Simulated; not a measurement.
# ZrGeSe: the cell at several levels of theory

The task here is to estimate one member of a computed series from the others.

Program: an electronic-structure code. PAW datasets, plane waves, zero pressure. The values are computed, spin-unpolarised, and not measurements.

**The system as given**

The symmetry is P4/nmm (No. 129, tetragonal); conventional cell a = 3.690 Å, c = 8.240 Å, 18.70 Å³ an atom. Zr has 5 Se at 2.77–2.88 Å and 4 Ge at 2.88 Å; Ge has 4 Ge at 2.61 Å and 4 Zr at 2.88 Å; Se has 5 Zr at 2.77–2.88 Å.

Structure file:

```cif
data_structure
_symmetry_space_group_name_H-M 'P 1'
_symmetry_Int_Tables_number 1
_cell_length_a 3.6900
_cell_length_b 3.6900
_cell_length_c 8.2400
_cell_angle_alpha 90.000
_cell_angle_beta 90.000
_cell_angle_gamma 90.000
_cell_volume 112.20
loop_
_atom_site_label
_atom_site_type_symbol
_atom_site_fract_x
_atom_site_fract_y
_atom_site_fract_z
_atom_site_occupancy
Zr1 Zr 0.00000 0.50000 0.26800 1
Zr2 Zr 0.50000 0.00000 0.73200 1
Ge1 Ge 0.00000 0.00000 0.00000 1
Ge2 Ge 0.50000 0.50000 0.00000 1
Se1 Se 0.00000 0.50000 0.61800 1
Se2 Se 0.50000 0.00000 0.38200 1
```

Set-up of the first run:

File input.yaml:

```yaml
crystal:
  lattice:
    - [3.69, 0.0, 0.0]
    - [0.0, 3.69, 0.0]
    - [0.0, 0.0, 8.24]
  atoms:
    - { symbol: Zr, position: [0.0, 0.5, 0.268] }
    - { symbol: Zr, position: [0.5, 0.0, 0.732] }
    - { symbol: Ge, position: [0.0, 0.0, 0.0] }
    - { symbol: Ge, position: [0.5, 0.5, 0.0] }
    - { symbol: Se, position: [0.0, 0.5, 0.618] }
    - { symbol: Se, position: [0.5, 0.0, 0.382] }
kpoints:
  mp_grid: { grid: [6, 6, 4] }
hamiltonian:
  xc: pbe
scf:
  occupations: { method: fermi_dirac, width: 0.02 }
relax:
  f_tol: 0.005
  cell: {}
```

The run is started by

```bash
dft run input.yaml --threads 4 --pin off --max-ram 9216MiB --backend cpu --events-out ev --progress --plain --runs-dir out
```

Among the steps run: PBE: cell and atoms; r2SCAN: cell and atoms; PBEsol: cell and atoms; LDA: cell and atoms.

One of the session's tables, all rows but one given; the rest of the session is left out.

It belongs to the step «The cells side by side». 

```
 level  a (Å)  c (Å)  volume (Å³/atom)
   PBE      ?      ?                 ?
r2SCAN  3.729  8.325            19.291
PBEsol  3.688  8.235            18.670
   LDA  3.661  8.175            18.257
```

Q: Estimate the row for PBE from the others.

As computed: a (Å): 3.739; c (Å): 8.347; volume (Å³/atom): 19.452. In the column «a (Å)» it is the highest.

What this shows: From the start to the first minimum the volume moved by +4.0 %. LDA gives the smallest cell and PBE the largest; they differ by 6.5 % in volume, a mean of 2.1 % in length.

Wall-clock times with 6 atoms in the input: PBEsol relaxation, 21 s; LDA relaxation, 23 s; PBE relaxation, 32 s; r2SCAN relaxation, 55 s. They ran on 4 threads of Intel Xeon Platinum 8259CL (Skylake/Cascade Lake). Each time covers all that its run computed. The hosts were shared, so the times are rough. The program was a development build.
